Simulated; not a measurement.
A plane-wave DFT run (scalar-relativistic PAW potentials unless the input names others): input and command.

```yaml
crystal:
  lattice:
    - [4.4041097506, 0.0, 0.0147880371]
    - [0.0, 2.6846482997, 0.0]
    - [0.0125793765, 0.0, 4.7287464842]
  atoms:
    - { symbol: Al, position: [0.0002306338, 0.5, 0.6666957683] }
    - { symbol: B, position: [0.4951827955, 0.5, 0.323619946] }
    - { symbol: B, position: [0.4866559876, 0.0, 0.8408104573] }
    - { symbol: B, position: [1.0090008313, 0.0, 0.1624642407] }
    - { symbol: "N", position: [0.1368239134, 0.5, 0.3060507429] }
    - { symbol: "N", position: [0.1425259764, 0.0, 0.8700462909] }
    - { symbol: "N", position: [0.6318916243, 0.0, 0.166281012] }
    - { symbol: "N", position: [0.5852882478, 0.5, 0.664032542] }
basis:
  ecutwfc: 500
kpoints:
  mp_grid: { grid: [6, 8, 6] }
hamiltonian:
  xc: r2scan
scf:
  occupations: { method: gaussian, width: 0.02 }
  mixing: { algorithm: anderson, beta: 0.005, ndim: 1 }
  max_iter: 80
output:
  forces: true
  eigenvalues: true
  stress: true
```

```bash
dft run input.yaml --threads 2 --pin off --max-ram 5120MiB --backend cpu --events-out ev --progress --plain --runs-dir out
```

Abridged log:
```
Basis set: ecut = 500 eV, 1407 PW (Γ), exchange–correlation on 144×80×144 points (64 copies of the dense FFT grid, shifted against one another)
Bands: 24, of which v1, the nominal top of the filled ones, is band 16 counted from 1 (15 counted from 0)
Symmetry: 2 space group operations
k-points: 100 of 288 (time reversal used)
SCF iter   1: F=—  HF=-2557.893276 eV  |F-HF|=—  |Δ(HF+E_count)|=         —  Δρ=1.02e-2  dr2=4.73e-2  dr2_τ=1.04e0  ethr=1.77e-3  ⟨swp⟩=6.2  Hψ=12518  notcnv=0  defer=4
SCF iter   2: F=—  HF=-2558.241332 eV  |F-HF|=—  |Δ(HF+E_count)|=   3.48e-1  Δρ=1.23e-2  dr2=7.05e-2  dr2_τ=1.11e-3  ethr=1.48e-4  ⟨swp⟩=3.0  Hψ=5745  notcnv=0  defer=288
SCF iter   3: F=—  HF=-2558.241605 eV  |F-HF|=—  |Δ(HF+E_count)|=   2.73e-4  Δρ=1.22e-2  dr2=6.98e-2  dr2_τ=1.18e-3  ethr=1.48e-4  ⟨swp⟩=1.0  Hψ=2112  notcnv=0  defer=288
SCF iter   4: F=—  HF=-2558.241403 eV  |F-HF|=—  |Δ(HF+E_count)|=   2.02e-4  Δρ=1.22e-2  dr2=6.90e-2  dr2_τ=1.18e-3  ethr=1.48e-4  ⟨swp⟩=1.0  Hψ=2112  notcnv=0  defer=188
automatic band count: iteration 4 solves 23 bands in place of 24: the levels show a gap, and the empty bands left out lie too high to hold charge; the band table lists the bands solved (type scf.n_extra_bands for more)
SCF iter   5: F=—  HF=-2558.241194 eV  |F-HF|=—  |Δ(HF+E_count)|=   2.09e-4  Δρ=1.21e-2  dr2=6.81e-2  dr2_τ=1.16e-3  ethr=1.48e-4  ⟨swp⟩=1.0  Hψ=2112  notcnv=0  defer=188
SCF iter   6: F=—  HF=-2558.240988 eV  |F-HF|=—  |Δ(HF+E_count)|=   2.06e-4  Δρ=1.20e-2  dr2=6.72e-2  dr2_τ=1.15e-3  ethr=1.48e-4  ⟨swp⟩=1.0  Hψ=2112  notcnv=0  defer=188
SCF iter   7: F=—  HF=-2558.240784 eV  |F-HF|=—  |Δ(HF+E_count)|=   2.04e-4  Δρ=1.20e-2  dr2=6.64e-2  dr2_τ=1.14e-3  ethr=1.48e-4  ⟨swp⟩=1.0  Hψ=2112  notcnv=0  defer=188
SCF iter   8: F=—  HF=-2558.240582 eV  |F-HF|=—  |Δ(HF+E_count)|=   2.01e-4  Δρ=1.19e-2  dr2=6.55e-2  dr2_τ=1.13e-3  ethr=1.48e-4  ⟨swp⟩=1.0  Hψ=2112  notcnv=0  defer=188
   ...
SCF iter  30: F=-2558.213743 eV  HF=-2558.236863 eV  |F-HF|=2.31e-2  |Δ(HF+E_count)|=   1.44e-4  Δρ=1.05e-2  dr2=4.98e-2  dr2_τ=9.08e-4  ethr=1.48e-4  ⟨swp⟩=1.0  Hψ=2512  notcnv=0  defer=188
SCF iter  31: F=-2558.213940 eV  HF=-2558.236721 eV  |F-HF|=2.28e-2  |Δ(HF+E_count)|=   1.42e-4  Δρ=1.05e-2  dr2=4.91e-2  dr2_τ=8.99e-4  ethr=3.13e-6  ⟨swp⟩=5.8  Hψ=14167  notcnv=0
Mixer restart at iter 31: flushing history
automatic band count: iteration 31 solves 24 bands in place of 23: the mixing has stalled, and the SCF is to minimise its free energy, so it keeps every band
iteration 31: the SCF's residuals had fallen too slowly under its mixing. It goes on by minimising its free energy, and can end on another state than longer mixing would; under `scf.algorithm: density_mixing` no SCF does so, but by `scf.convergence.dm_fallback`
SCF iter  32: F=—  HF=-2558.231201 eV  |F-HF|=—  |Δ(HF+E_count)|=   5.52e-3  Δρ=5.28e-3  dr2=1.27e-2  dr2_τ=1.46e-3  ethr=3.13e-6  ⟨swp⟩=5.5  Hψ=22261  notcnv=0
SCF iter  33: F=—  HF=-2558.227085 eV  |F-HF|=—  |Δ(HF+E_count)|=   4.12e-3  Δρ=4.85e-4  dr2=1.41e-4  dr2_τ=1.05e-5  ethr=3.13e-6  ⟨swp⟩=5.5  Hψ=13741  notcnv=0
SCF iter  34: F=—  HF=-2558.227043 eV  |F-HF|=—  |Δ(HF+E_count)|=   4.24e-5  Δρ=5.35e-5  dr2=2.57e-6  dr2_τ=1.40e-7  ethr=4.41e-7  ⟨swp⟩=3.9  Hψ=9378  notcnv=0
SCF iter  35: F=—  HF=-2558.227042 eV  |F-HF|=—  |Δ(HF+E_count)|=   7.38e-7  Δρ=1.17e-5  dr2=7.52e-8  dr2_τ=6.20e-9  ethr=3.13e-10  ⟨swp⟩=4.1  Hψ=11071  notcnv=0
SCF iter  36: F=-2558.227042 eV  HF=-2558.227042 eV  |F-HF|=2.36e-9  |Δ(HF+E_count)|=   2.30e-8  Δρ=2.13e-6  dr2=2.95e-9  dr2_τ=2.20e-10  ethr=2.35e-10  ⟨swp⟩=2.2  Hψ=7991  notcnv=0
SCF iter  37: F=-2558.227042 eV  HF=-2558.227042 eV  |F-HF|=2.37e-9  |Δ(HF+E_count)|=    0.00e0  Δρ=2.13e-6  dr2=2.95e-9  dr2_τ=2.20e-10  ethr=9.20e-12  ⟨swp⟩=1.9  Hψ=7815  notcnv=0
SCF 1 converged in 37 iterations: F = -2558.227042 eV  dr2 = 2.95e-9
SCF converged after 37 iterations
Free energy (F): -2558.227042 eV
Harris-Foulkes:  -2558.227042 eV  (|F-HF|=2.37e-9)
Internal energy: -2558.227042 eV  (E = F + TS)
E sigma→0 (E₀):  -2558.227042 eV
Fermi energy:    12.613209 eV
--- Forces (eV/Å), atoms counted from 1 ---
  atom   1  Al     0.00135650     0.00000000    -0.00263183
  atom   2  B      0.00673925     0.00000000     0.00376076
  atom   3  B      0.00447504     0.00000000    -0.00410283
  atom   4  B     -0.00625933     0.00000000     0.00219823
  atom   5  N     -0.00555516     0.00000000     0.00090478
  atom   6  N      0.00106762     0.00000000    -0.00202652
  atom   7  N      0.00695425     0.00000000     0.00312884
  atom   8  N     -0.00882890     0.00000000    -0.00120703
--- Stress (GPa, compression-positive) ---
        0.004351       0.000000      -0.009827
        0.000000       0.022510       0.000000
       -0.009869       0.000000       0.039818
  P = ⅓ Tr σ = 0.0222 GPa (0.222 kbar)
```

One setting here is unusual or wrong in general: mixing far too weak (scf.mixing: not typed → {"algorithm": "anderson", "beta": 0.005, "ndim": 1}). For this cell it did little harm to the result: the run converged in 37 SCF iterations with an energy at zero smearing within 0.01 meV/atom of the reference's, pressure 0.02 GPa, largest force 0.009 eV/Å, gap on the mesh 5.23 eV. A reference run on usual settings, whose relaxation ended at this geometry, converged, and the end of its own relaxation has pressure 0.02 GPa, largest force 0.009 eV/Å, gap on the mesh 5.23 eV.

The run took 2.9 min on 2 threads of Intel(R) Xeon(R) Processor @ 2.50GHz (Skylake/Cascade Lake), with other jobs on the host, peak memory 0.69 GiB.